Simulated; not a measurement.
# Relaxation of ScGa3

Aim: in ScGa3, a known structure type filled with other elements, at an estimated volume, relax cell and atoms, then read levels, charges and fields where it ends.

Program: an electronic-structure code. Level of theory: DFT, PBE, no spin polarisation, plane waves, PAW. These are calculated values, not measurements.

**Measured values to compare with.**

“Type-I superconductivity in ScGa3 and LuGa3 single crystals”, 2012, arxiv:1205.6836 reports, for a powder of ScGa3: lattice constant a 4.0919 Å.

The results are compared with them further down.

## 1. The structure

Symmetry: Pm-3m, No. 221, cubic system. The conventional cell has a = 4.122 Å, b = 4.122 Å, c = 4.122 Å, α = 90.00°, β = 90.00°, γ = 90.00°. Ga (site symmetry 4/mmm) is surrounded by 8 Ga at 2.91 Å and 4 Sc at 2.91 Å. Around Sc (site symmetry m-3m) lie 12 Ga at 2.91 Å.

As a file:

```xyz
4
Lattice="4.1215 0.0000 0.0000 0.0000 4.1215 0.0000 0.0000 0.0000 4.1215" Properties=species:S:1:pos:R:3 pbc="T T T"
Ga    0.0000    2.0608    2.0608
Ga    2.0608    0.0000    2.0608
Ga    2.0608    2.0608    0.0000
Sc    0.0000    0.0000    0.0000
```

The first density is read from a saved solution for the starting cell.

## 2. The walk to rest

Contents of input.yaml:

```yaml
crystal:
  lattice:
    - [4.1215, 0.0, 0.0]
    - [0.0, 4.1215, 0.0]
    - [0.0, 0.0, 4.1215]
  atoms:
    - { symbol: Ga, position: [0.0, 0.5, 0.5] }
    - { symbol: Ga, position: [0.5, 0.0, 0.5] }
    - { symbol: Ga, position: [0.5, 0.5, 0.0] }
    - { symbol: Sc, position: [0.0, 0.0, 0.0] }
  symmetry: { tolerance: 0.0003 }
kpoints:
  mp_grid: { grid: [8, 8, 8], shift: [0, 0, 0] }
magnetization:
  spin_polarized: false
scf:
  occupations: { method: fermi_dirac }
  lower_state_search: "off"
hamiltonian:
  pseudopotentials: { kind: paw }
  xc: pbe
basis:
  ecutwfc: 420
  fft_grid_basis: typed
relax:
  max_steps: 40
  cell: { p_target: 0.0 }
output:
  forces: true
  stress: true
  eigenvalues: true
  bader: true
  populations: true
  elf: true
  write_potential: true
  volumetric_format: npy
  dos:
    e_range: [-12, 8]
    de: 0.05
    projected: { site_lists: { Ga: [Ga], Sc: [Sc] } }
checkpoint:
  read: saved_state
```

Command:

```bash
dft run input.yaml --threads 2 --pin off --max-ram 3584MiB --backend cpu --events-out ev --progress --plain --runs-dir out
```

Standard output:

```text
Warning: checkpoint.read: basis.xc_grid differs: saved 1, current 2 (points along each axis for each point of the dense box; where the key is left out runs that use forces, runs that use the stress, dielectric runs by a finite field, finite-displacement phonons, runs of phonons.displacement_patterns under a GGA or a meta-GGA, phonons by method: dfpt, dielectric runs by the response, runs on support functions, runs on PAW files under a meta-GGA or a hybrid on one, runs at kind: all_electron or under a hybrid on a GGA, runs under a text's formulas of a gradient, and runs on PAW files that evaluate rPW86 or Becke's exchange or LYP's correlation can take a finer level, which can go by the root key accuracy; a number is taken as typed: the saved number, typed, holds this deck to the state's level, where the deck is accepted there); the SCF iterates at this deck's level from the saved density; a trajectory continued from that state goes on on another energy surface; basis.xc_grid: 1, typed and accepted, keeps it on the saved one
Warning: RAYON_NUM_THREADS=2 ignored (pool sized by the plan → 2); use --threads N
Engine: dft, x86_64-unknown-linux-gnu
Pseudopotentials: kind: paw
Pseudopotential: Ga, paw, valence charge 13, recommended cutoff 420 eV (normal), Ga.paw
Pseudopotential: Sc, paw, valence charge 11, recommended cutoff 420 eV (normal), Sc.paw
Functional definition: PBE
  parameter kappa = 0.804
  parameter beta = 0.06672455060314922
  exchange = pbe_x(kappa = kappa, mu = beta*pi^2/3)
  correlation = pbe_c(beta = beta)
Crystal: 4 atoms, lattice volume = 70.011 Å³
Basis set: ecut = 420 eV, 1357 PW (Γ), exchange–correlation on 60×60×60 points (8 copies of the dense FFT grid, shifted against one another)
Bands: 30, of which v1, the nominal top of the filled ones, is band 25 counted from 1 (24 counted from 0)
Symmetry: 48 space group operations
Space group: Pm-3m (ITA 221), of the structure as read, at distance tolerance 1.2e-3 Å
k-points: 35 of 512
Non-local potential: Ga, projectors of the file, l = 0: 2, l = 1: 2, l = 2: 3, l = 3: 1
Non-local potential: Sc, projectors of the file, l = 0: 3, l = 1: 2, l = 2: 3, l = 3: 1
PAW form: soft (Blöchl's): semilocal exchange-correlation on the pseudo side does not see the compensation charge
PAW one-centre angular grid: Ga, 590 points (default); XC on 64 Gauss nodes
PAW one-centre angular grid: Sc, 590 points (default); XC on 64 Gauss nodes
Initial density: read from a saved state, or passed on in memory by an earlier SCF of this step, an earlier step, the calling program or the single point that the run made first
Initial wavefunctions: pseudopotential atomic-orbital guess
Functional: x = pbe(κ = 0.804, μ = 0.2195149727645171), c = pbe(β = 0.06672455060314922)
iter 1 solved again at ethr=1.51e-5 eV; its pass at ethr=3.10e-3 eV (dr2=7.56e-3 eV) is discarded
SCF iter   1: F=—  HF=-13486.885724 eV  |F-HF|=—  |Δ(HF+E_count)|=         —  Δρ=2.91e-3  dr2=7.56e-3  ethr=1.51e-5  ⟨swp⟩=1.1  Hψ=5466  notcnv=0
preconditioner: auto → Kerker (q_TF=auto, 2.579 Å⁻¹)  [metal: Δε(μ)=0.131 eV  Ē_g=15.873 eV  σ=0.100 eV  W_gap=0.32  n_scr=18 (ndim 8)  ℏωp=30.7 eV  f_vac=0.000  D(μ)=1.43/eV (n_scr^D=6)]
SCF iter   2: F=—  HF=-13486.884296 eV  |F-HF|=—  |Δ(HF+E_count)|=   1.43e-3  Δρ=1.22e-3  dr2=8.99e-4  ethr=1.51e-5  ⟨swp⟩=2.0  Hψ=1145  notcnv=0
SCF iter   3: F=—  HF=-13486.884124 eV  |F-HF|=—  |Δ(HF+E_count)|=   1.71e-4  Δρ=3.97e-4  dr2=1.32e-4  ethr=1.80e-6  ⟨swp⟩=2.0  Hψ=1149  notcnv=0
SCF iter   4: F=—  HF=-13486.884111 eV  |F-HF|=—  |Δ(HF+E_count)|=   1.33e-5  Δρ=1.71e-4  dr2=2.42e-5  ethr=2.63e-7  ⟨swp⟩=2.0  Hψ=1790  notcnv=0
SCF iter   5: F=—  HF=-13486.884053 eV  |F-HF|=—  |Δ(HF+E_count)|=   5.82e-5  Δρ=7.89e-5  dr2=7.02e-6  ethr=4.85e-8  ⟨swp⟩=2.0  Hψ=1681  notcnv=0
SCF iter   6: F=—  HF=-13486.884051 eV  |F-HF|=—  |Δ(HF+E_count)|=   1.45e-6  Δρ=1.75e-5  dr2=2.32e-7  ethr=1.40e-8  ⟨swp⟩=2.2  Hψ=1470  notcnv=0
SCF iter   7: F=-13486.884051 eV  HF=-13486.884051 eV  |F-HF|=1.28e-8  |Δ(HF+E_count)|=   2.13e-9  Δρ=3.88e-6  dr2=2.06e-8  ethr=2.00e-10  ⟨swp⟩=8.0  Hψ=6658  notcnv=0
SCF 1 converged in 7 iterations: F = -13486.884051 eV  dr2 = 2.06e-8
relax step   1: F+E_penalty+E_count = -13486.88405107 eV  Δ(F+E_penalty+E_count) = +0.000e0 eV  max|allowed force component| = 2.133e-29 eV/Å  Δτ_max = 0.0000 Å  P = +0.119 GPa  Ω = 70.011 Å³  (7 SCF iters, dr2 threshold 1.00e-7 eV, accepted)
Crystal: 4 atoms, lattice volume = 70.189 Å³
Initial density: handed on by an earlier stage of this run
Initial wavefunctions: those handed on with the density
iter 1 solved again at ethr=2.08e-7 eV; its pass at ethr=3.10e-3 eV (dr2=1.04e-4 eV) is discarded
SCF iter   1: F=—  HF=-13486.884091 eV  |F-HF|=—  |Δ(HF+E_count)|=         —  Δρ=2.35e-4  dr2=1.04e-4  ethr=2.08e-7  ⟨swp⟩=2.1  Hψ=4497  notcnv=0
preconditioner: auto → Kerker (q_TF=auto, 2.578 Å⁻¹)  [metal: Δε(μ)=0.136 eV  Ē_g=15.841 eV  σ=0.100 eV  W_gap=0.33  n_scr=18 (ndim 8)  ℏωp=30.7 eV  f_vac=0.000  D(μ)=1.45/eV (n_scr^D=6)]
SCF iter   2: F=—  HF=-13486.884076 eV  |F-HF|=—  |Δ(HF+E_count)|=   1.55e-5  Δρ=9.22e-5  dr2=1.53e-5  ethr=2.07e-7  ⟨swp⟩=2.0  Hψ=1141  notcnv=0
SCF iter   3: F=—  HF=-13486.884023 eV  |F-HF|=—  |Δ(HF+E_count)|=   5.25e-5  Δρ=4.97e-5  dr2=3.60e-6  ethr=3.06e-8  ⟨swp⟩=2.8  Hψ=1753  notcnv=0
SCF iter   4: F=—  HF=-13486.884022 eV  |F-HF|=—  |Δ(HF+E_count)|=   1.02e-6  Δρ=1.89e-5  dr2=3.19e-7  ethr=7.20e-9  ⟨swp⟩=2.0  Hψ=1791  notcnv=0
SCF iter   5: F=—  HF=-13486.884022 eV  |F-HF|=—  |Δ(HF+E_count)|=   1.45e-7  Δρ=6.91e-6  dr2=4.25e-8  ethr=6.37e-10  ⟨swp⟩=2.0  Hψ=1789  notcnv=0
SCF iter   6: F=-13486.884022 eV  HF=-13486.884022 eV  |F-HF|=1.02e-9  |Δ(HF+E_count)|=   3.36e-9  Δρ=1.64e-6  dr2=2.57e-9  ethr=7.08e-11  ⟨swp⟩=6.6  Hψ=5537  notcnv=0
SCF 2 converged in 6 iterations: F = -13486.884022 eV  dr2 = 2.57e-9
relax step   2: F+E_penalty+E_count = -13486.88402202 eV  Δ(F+E_penalty+E_count) = +2.904e-5 eV  max|allowed force component| = 4.495e-30 eV/Å  Δτ_max = 0.0000 Å  P = -0.064 GPa  Ω = 70.189 Å³  energy of the carried Pulay correction = -5.928e-5 eV  (6 SCF iters, dr2 threshold 3.54e-8 eV, accepted)
Crystal: 4 atoms, lattice volume = 70.126 Å³
iter 1 solved again at ethr=2.58e-8 eV; its pass at ethr=3.10e-3 eV (dr2=1.29e-5 eV) is discarded
SCF iter   1: F=—  HF=-13486.884100 eV  |F-HF|=—  |Δ(HF+E_count)|=         —  Δρ=8.34e-5  dr2=1.30e-5  ethr=2.58e-8  ⟨swp⟩=2.1  Hψ=4500  notcnv=0
preconditioner: auto → Kerker (q_TF=auto, 2.579 Å⁻¹)  [metal: Δε(μ)=0.138 eV  Ē_g=15.836 eV  σ=0.100 eV  W_gap=0.33  n_scr=18 (ndim 8)  ℏωp=30.7 eV  f_vac=0.000  D(μ)=1.46/eV (n_scr^D=6)]
SCF iter   2: F=—  HF=-13486.884055 eV  |F-HF|=—  |Δ(HF+E_count)|=   4.57e-5  Δρ=3.29e-5  dr2=1.91e-6  ethr=2.58e-8  ⟨swp⟩=2.0  Hψ=1140  notcnv=0
SCF iter   3: F=—  HF=-13486.884056 eV  |F-HF|=—  |Δ(HF+E_count)|=   9.15e-7  Δρ=1.78e-5  dr2=4.57e-7  ethr=3.82e-9  ⟨swp⟩=2.9  Hψ=1753  notcnv=0
SCF iter   4: F=—  HF=-13486.884056 eV  |F-HF|=—  |Δ(HF+E_count)|=   1.30e-7  Δρ=6.77e-6  dr2=3.89e-8  ethr=9.14e-10  ⟨swp⟩=2.0  Hψ=1791  notcnv=0
SCF iter   5: F=-13486.884056 eV  HF=-13486.884056 eV  |F-HF|=1.42e-9  |Δ(HF+E_count)|=   1.73e-8  Δρ=2.46e-6  dr2=5.12e-9  ethr=2.08e-11  ⟨swp⟩=6.4  Hψ=5609  notcnv=0
SCF 3 converged in 5 iterations: F = -13486.884056 eV  dr2 = 5.12e-9
relax step   3: F+E_penalty+E_count = -13486.88405553 eV  Δ(F+E_penalty+E_count) = -3.351e-5 eV  max|allowed force component| = 4.524e-29 eV/Å  Δτ_max = 0.0000 Å  P = -0.000 GPa  Ω = 70.126 Å³  energy of the carried Pulay correction = -3.843e-5 eV  (5 SCF iters, dr2 threshold 1.04e-8 eV, accepted)
Initial wavefunctions: pseudopotential atomic-orbital guess (no wavefunctions were taken with the density)
iter 1 solved again at ethr=8.65e-10 eV; its pass at ethr=3.10e-3 eV (dr2=4.32e-7 eV) is discarded
SCF iter   1: F=—  HF=-13486.884134 eV  |F-HF|=—  |Δ(HF+E_count)|=         —  Δρ=3.26e-6  dr2=5.89e-9  ethr=8.65e-10  ⟨swp⟩=3.4  Hψ=7356  notcnv=0
preconditioner: auto → Kerker (q_TF=auto, 2.579 Å⁻¹)  [metal: Δε(μ)=0.138 eV  Ē_g=15.838 eV  σ=0.100 eV  W_gap=0.33  n_scr=18 (ndim 8)  ℏωp=30.7 eV  f_vac=0.000  D(μ)=1.46/eV (n_scr^D=6)]
SCF iter   2: F=—  HF=-13486.884089 eV  |F-HF|=—  |Δ(HF+E_count)|=   4.52e-5  Δρ=3.01e-6  dr2=4.49e-9  ethr=1.18e-11  ⟨swp⟩=2.0  Hψ=1933  notcnv=0
SCF iter   3: F=—  HF=-13486.884089 eV  |F-HF|=—  |Δ(HF+E_count)|=  7.24e-10  Δρ=8.22e-7  dr2=1.02e-9  ethr=8.98e-12  ⟨swp⟩=2.0  Hψ=1768  notcnv=0
SCF iter   4: F=—  HF=-13486.884089 eV  |F-HF|=—  |Δ(HF+E_count)|=  5.31e-10  Δρ=3.35e-7  dr2=1.44e-10  ethr=2.05e-12  ⟨swp⟩=2.0  Hψ=1786  notcnv=0
SCF iter   5: F=—  HF=-13486.884089 eV  |F-HF|=—  |Δ(HF+E_count)|=  3.27e-11  Δρ=1.59e-7  dr2=4.31e-11  ethr=1.00e-12  ⟨swp⟩=1.0  Hψ=1050  notcnv=0
SCF iter   6: F=-13486.884089 eV  HF=-13486.884089 eV  |F-HF|=1.27e-11  |Δ(HF+E_count)|=  1.46e-11  Δρ=4.00e-8  dr2=1.08e-12  ethr=1.00e-12  ⟨swp⟩=5.0  Hψ=4033  notcnv=0
SCF 4 converged in 6 iterations: F = -13486.884089 eV  dr2 = 1.08e-12
relax step   4: F+E_penalty+E_count = -13486.88408929 eV  Δ(F+E_penalty+E_count) = -3.376e-5 eV  max|allowed force component| = 3.773e-29 eV/Å  Δτ_max = 0.0000 Å  P = -0.000 GPa  Ω = 70.126 Å³  stress off target by 1.30e-5 GPa  SCF on the basis re-selected at this cell (its energy is not comparable with the rows above)  (6 SCF iters)
basis re-selected at this cell: Δ(F+E_penalty+E_count) = -3.376e-5 eV, ΔP = +0.000 GPa vs the last step (what re-selecting the basis moved, of the pressure what is left beyond the Pulay correction that the steps carried, after the strain that the cell walked since its last selection, with what the two solves' SCF thresholds leave and, on support functions, any second-order correction that the steps lacked; it is no measure of the basis error at this ecutwfc). This SCF's stress stands 1.30e-5 GPa from its target on what of the cell is left free (relax.cell.stress_tol is 5.00e-2 GPa) and its largest allowed force component is 3.77e-29 eV/Å (relax.f_tol is 1.00e-2 eV/Å): within both
SCF converged after 6 iterations
Free energy (F): -13486.884089 eV
Harris-Foulkes:  -13486.884089 eV  (|F-HF|=1.27e-11)
Internal energy: -13486.835327 eV  (E = F + TS)
E sigma→0 (E₀):  -13486.859708 eV
Entropy (-TS):   -0.048762 eV (-12.191 meV/atom)
Fermi energy:    11.583662 eV
--- Per-component energies (eV) ---
  E_band       = -182.850883
  E_kinetic    = 610.569576
  E_local      = -5908.328927  (includes V_loc(G=0)·N_el)
  E_nonlocal   = 1351.223567
  E_hartree    = 2704.772211
  E_xc         = -314.690830
  E_vxc        = -306.997005  (∫ρ·V_xc dr)
  E_paw        = -6915.527969  (= ΣΔE_a)
  E_vpaw       = -1338.862149  (= ΣTr[D̂ρ^β])
  E_aug_tail   = -0.000383  (compensation charges beyond the density's cutoff)
  E_ewald      = -5014.852572
  E_smearing   = -0.048762  (= −TS)
  E_closure    = 0.000000  (closes the sum)
  Σ components = -13486.884089   (vs F -13486.884089, Δ=0.00e0)
--- Forces (eV/Å), atoms counted from 1 ---
  atom   1  Ga     0.00000000     0.00000000    -0.00000000
  atom   2  Ga     0.00000000     0.00000000     0.00000000
  atom   3  Ga     0.00000000    -0.00000000     0.00000000
  atom   4  Sc     0.00000000     0.00000000    -0.00000000
  max |Σ_I F_I| component: 7.97e-29 eV/Å
--- Stress (GPa, compression-positive) ---
       -0.000013      -0.000000       0.000000
       -0.000000      -0.000013      -0.000000
        0.000000      -0.000000      -0.000013
  P = ⅓ Tr σ = -0.0000 GPa (-0.000 kbar)
--- Band table (eV; the first three rows and the last of 35) ---
  k-point 0: bands = ["-37.8313", "-16.5004", "-16.5004", "-16.5004", "-3.4960", "-3.4726", "-3.4726", "-3.4726", "-3.3442", "-3.3442", "-3.2174", "-3.2174", "-3.2174", "-3.1632", "-3.1632", "-3.0492", "-3.0420", "-3.0420", "-3.0420", "0.7885", "8.4198", "8.4198", "9.6677", "9.6677", "9.6677", "13.2599", "13.2599", "13.2599", "14.5797", "14.9394"]
  k-point 1: bands = ["-37.8312", "-16.5047", "-16.5003", "-16.5003", "-3.4835", "-3.4690", "-3.4585", "-3.4585", "-3.3400", "-3.3327", "-3.2208", "-3.2165", "-3.2165", "-3.1717", "-3.1630", "-3.0595", "-3.0595", "-3.0570", "-3.0420", "0.9306", "7.3510", "8.5387", "9.7165", "9.7165", "10.5024", "13.1494", "13.1494", "13.2744", "14.0556", "14.8306"]
  k-point 2: bands = ["-37.8308", "-16.5149", "-16.4999", "-16.4999", "-3.4598", "-3.4500", "-3.4181", "-3.4181", "-3.3294", "-3.3017", "-3.2293", "-3.2150", "-3.2150", "-3.1964", "-3.1628", "-3.1075", "-3.1075", "-3.0789", "-3.0420", "1.3517", "5.8369", "8.8969", "9.8304", "9.8304", "11.5249", "12.6977", "12.9871", "12.9871", "13.3100", "14.9008"]
  k-point 34: bands = ["-37.8283", "-16.5202", "-16.5202", "-16.5202", "-3.3999", "-3.3999", "-3.3999", "-3.3896", "-3.3223", "-3.3223", "-3.3223", "-3.2166", "-3.2166", "-3.2166", "-3.1770", "-3.1770", "-3.0588", "-3.0588", "-3.0588", "5.9744", "5.9744", "5.9744", "7.1939", "8.5627", "8.5627", "8.5627", "13.8154", "14.0356", "14.0356", "15.1153"]
--- Relaxed structure (3 steps of the walk, 3 accepted, 1 SCFs on fresh bases) ---
  F+E_penalty+E_count = -13486.88408929 eV   max|allowed force component| = 3.773e-29 eV/Å   (the final SCF, on the basis selected at the relaxed cell)
  cell:  # Å, volume = 70.1264 Å³
    - [4.12376496640306, -3.209883240645393e-35, -6.419766481290786e-35]
    - [-3.209883240645393e-35, 4.12376496640306, 0.0]
    - [-6.419766481290786e-35, 0.0, 4.12376496640306]
  atoms:
    - { symbol: Ga, position: [4.8675895314717215e-37, 0.49999999999999994, 0.49999999999999994] }
    - { symbol: Ga, position: [0.49999999999999994, -5.0197017043495824e-37, 0.49999999999999994] }
    - { symbol: Ga, position: [0.49999999999999994, 0.49999999999999994, 2.5458083863628164e-48] }
    - { symbol: Sc, position: [-3.407312672081562e-36, 1.7492899878775768e-36, 2.433794765752465e-37] }
--- Löwdin populations: 4 sites ---
  site symbol       q [e]
     0     Ga     13.2044
     1     Ga     13.2044
     2     Ga     13.2044
     3     Sc     10.3168
  spilling = 0.001398 (of n_electrons = 50.000000)
--- Bader charges: 4 sites ---
  site symbol  charge [e]  shift [e]
     0     Ga     -0.4399     0.0000
     1     Ga     -0.4399     0.0000
     2     Ga     -0.4399     0.0000
     3     Sc      1.3196     0.0001
  estimated error of the sums over rays = 1.6e-4 e
```

Wall time 15 s (2 threads of an x86-64 CPU, shared host); peak memory 0.55 GiB.

Relaxation path:

```
step  energy from step 1 (eV/cell)  largest force component (eV/Å)  pressure (GPa)  volume (Å³)
   1                        0.0000                          0.0000            0.12        70.01
   2                        0.0000                          0.0000           -0.06        70.19
   3                        0.0000                          0.0000            0.00        70.13
   4                        0.0000                          0.0000            0.00        70.13
```

Step 1 is the start. Step 4 repeats the geometry before on a plane-wave basis chosen anew for that cell, so the energy can jump there without any move; the table keeps such jumps.

| input's cell | before | after | change |
| --- | --- | --- | --- |
| a (Å) | 4.122 | 4.124 | +0.1 % |
| b (Å) | 4.122 | 4.124 | +0.1 % |
| c (Å) | 4.122 | 4.124 | +0.1 % |
| volume (Å³/atom) | 17.50 | 17.53 | +0.2 % |

## 3. States by energy

Counts of states in windows (eV from the Fermi level; tetrahedra), total and projected:

```
from    to  total  Ga s  Ga p  Sc d
-4.5  -4.0   0.34  0.16  0.13  0.05
-4.0  -3.5   0.46  0.15  0.22  0.07
-3.5  -3.0   0.67  0.13  0.42  0.09
-3.0  -2.5   0.69  0.08  0.48  0.10
-2.5  -2.0   0.90  0.07  0.64  0.16
-2.0  -1.5   1.21  0.06  0.81  0.31
-1.5  -1.0   1.12  0.07  0.61  0.41
-1.0  -0.5   0.64  0.05  0.32  0.26
-0.5   0.0   0.98  0.17  0.42  0.34
 0.0   0.5   0.45  0.07  0.19  0.17
 0.5   1.0   1.20  0.22  0.51  0.41
 1.0   1.5   0.93  0.10  0.32  0.46
 1.5   2.0   1.31  0.11  0.32  0.80
```

The bands computed are complete only to about 2.4 eV above the Fermi level.

## 4. How the electrons are shared

Gathered by element (positive charge: electrons given up): Löwdin charges also hold the electrons that the projection spills.

```
element  atoms  Bader charge (e)  Bader volume (Å³)  Löwdin charge (e)
     Ga      3             -0.44               19.4              -0.20
     Sc      1             +1.32               11.9              +0.68
```

## 5. Fields in real space

Maps in the plane spanned by b and c at height 0.000 along a (axes of the input's cell), one cell: b runs left to right (12 points from zero), c bottom to top (12 points), 90° apart. Near the nuclei they are pseudo-fields.

Valence density. Ten steps from '0' (0.11 e/Å³) to '9' (52.40 e/Å³), finer at the low end (step k begins (100^(k/10) - 1)/99 of the way up):
```
542000000024
320000000002
000000000000
000001210000
000014741000
000027972000
000014741000
000001210000
000000000000
320000000002
542000000024
553000000035
```

ELF. Values, 12 rows by 12 columns:
```
0.48 0.70 0.63 0.09 0.12 0.29 0.34 0.29 0.12 0.09 0.63 0.70
0.70 0.63 0.23 0.10 0.29 0.43 0.45 0.43 0.29 0.10 0.23 0.63
0.12 0.09 0.10 0.28 0.42 0.35 0.32 0.35 0.42 0.28 0.10 0.09
0.08 0.12 0.29 0.42 0.33 0.27 0.22 0.27 0.33 0.42 0.29 0.12
0.23 0.29 0.43 0.35 0.27 0.08 0.05 0.08 0.27 0.35 0.43 0.29
0.28 0.34 0.45 0.32 0.22 0.05 1.00 0.05 0.22 0.32 0.45 0.34
0.23 0.29 0.43 0.35 0.27 0.08 0.05 0.08 0.27 0.35 0.43 0.29
0.08 0.12 0.29 0.42 0.33 0.27 0.22 0.27 0.33 0.42 0.29 0.12
0.12 0.09 0.10 0.28 0.42 0.35 0.32 0.35 0.42 0.28 0.10 0.09
0.70 0.63 0.23 0.10 0.29 0.43 0.45 0.43 0.29 0.10 0.23 0.63
0.48 0.70 0.63 0.09 0.12 0.29 0.34 0.29 0.12 0.09 0.63 0.70
0.03 0.48 0.70 0.12 0.08 0.23 0.28 0.23 0.08 0.12 0.70 0.48
```

Atoms within 0.2 Å of the plane, in fractions of b and c: Ga at (0.50, 0.50), Sc at (0.00, 0.00).

Along short contacts, where the density is least:

```
contact  length (Å)  minimum at (fraction)  density (e/Å³)   ELF
Ga1–Ga2       2.916                   0.50           0.201  0.42
```

## 6. Summary of results

| quantity | value |
| --- | --- |
| moves | 2 |
| energy gained | 0.0 meV/atom |
| largest move | 0.00 Å |
| space group (0.01 Å), before / after | Pm-3m / Pm-3m |
| cell | a = 4.124 Å, b = 4.124 Å, c = 4.124 Å, α = 90.00°, β = 90.00°, γ = 90.00° |
| volume | 17.53 Å³/atom (+0.2 %) |
| pressure at the end | 0.00 GPa |
| formation energy (elements from separate runs) | -0.50 eV/atom |
| character | metal |
| density of states, mean within 0.25 eV of the Fermi level | 1.7 per eV per cell |
| Bader charges | Ga -0.44, Sc +1.32 e |

**Reading.** The volume grew by 0.2 %, and the atoms end where they began within the cell. With 48 symmetry operations imposed, the end may be a saddle point towards distortions that break them. Bands cross the Fermi level: a metal; within 0.25 eV of the Fermi level the density of states averages 1.7 per eV per cell, mostly Ga p (42 %), Sc d (34 %) and Ga s (19 %). By Bader's partition Sc gives up most (+1.32 e) and Ga takes most (-0.44 e). Against the elements' reference phases (alpha-Ga (Cmce), Sc hcp; separate runs with the same functional) the formation energy is -0.50 eV per atom, a bound cell by that test.

A measured lattice constant a of ScGa3 is 4.0919 Å (powder; “Type-I superconductivity in ScGa3 and LuGa3 single crystals”, 2012, arxiv:1205.6836); the calculated 4.124 Å misses it by +0.8 %. The calculation has no thermal expansion or zero-point motion, which count for tenths of a per cent.
